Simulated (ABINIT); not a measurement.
Runs of ABINIT 10.8.3 (patched build) on TiAs. It takes space group P6_3/mmc (No. 194, hexagonal). Conventional cell: a = 3.680 Å, b = 3.680 Å, c = 6.024 Å, α = 90.00°, β = 90.00°, γ = 120.00°. As (site symmetry -6m2) has 6 Ti at 2.60 Å as nearest neighbours. Around Ti (site symmetry -3m) lie 6 As at 2.60 Å. The cell is a database's computed one.

| task | level | potentials or basis | cell | k mesh | cutoff (eV) | cell freedom (optcell) | cutoff smearing ecutsm (Ha) | optimiser (ionmov) | force stop (Ha/bohr) | fine-grid cutoff | gap on the mesh (eV) | pressure (GPa) | relaxed volume (Å³/atom) |
| --- | --- | --- | --- | --- | --- | --- | --- | --- | --- | --- | --- | --- | --- |
| single point | PBEsol | PseudoDojo NC SR PBEsol v0.4.1 standard | as given | 8 × 8 × 5 | 1143 | - | - | - | - | - | none | -3.5 | - |
| single point | PBE | PseudoDojo NC SR PBE v0.4.1 standard | as given | 6 × 6 × 4 | 1088 | - | - | - | - | - | none | (a) | - |
| relaxation of cell and atoms | LDA | JTH PAW LDA v2.0 | relaxed | 8 × 8 × 5 | 408 | 2 | 0.5 | 2 | 0.0001 | 816.342 eV | none | 0.0 | 16.67 |
| relaxation of cell and atoms | PBEsol | JTH PAW PBE v2.0 | relaxed | 8 × 8 × 5 | 408 | 2 | 0.5 | 2 | 0.0001 | 816.342 eV | none | 0.0 | 17.11 |
| relaxation of cell and atoms | PBEsol | JTH PAW PBE v2.0 | relaxed | 8 × 8 × 5 | 408 | 2 | 0.5 | 22 | 0.0002 | 816.342 eV | none | 0.0 | 17.11 |

Alike in all rows: no spin polarisation; smearing fermi-dirac 0.05 eV.

Problem. Fill in the values left out.

Solution. (a) 0.9.

Caveats: the PAW data sets were made with another functional, which shifts forces and pressure a little (some runs).

A k mesh can miss the band edges, and the runs leave out spin-orbit coupling on As.

A gap of «none» marks a metal or a gap under the smearing width.

Wall times with 4 atoms in the input: PBE single point, 1.9 min on 4 MPI ranks; PBEsol cell relaxation (2 runs), 5 to 6.7 min each on one thread; LDA cell relaxation, 7.7 min on one thread; PBEsol single point, 18 min on one thread. They ran on various AMD EPYC, Arm Neoverse and Intel Xeon processors. Launch command of the longest: `abinit run.abi > log 2>&1`. Each time covers all that its run computed. The hosts were shared, so the times are rough.
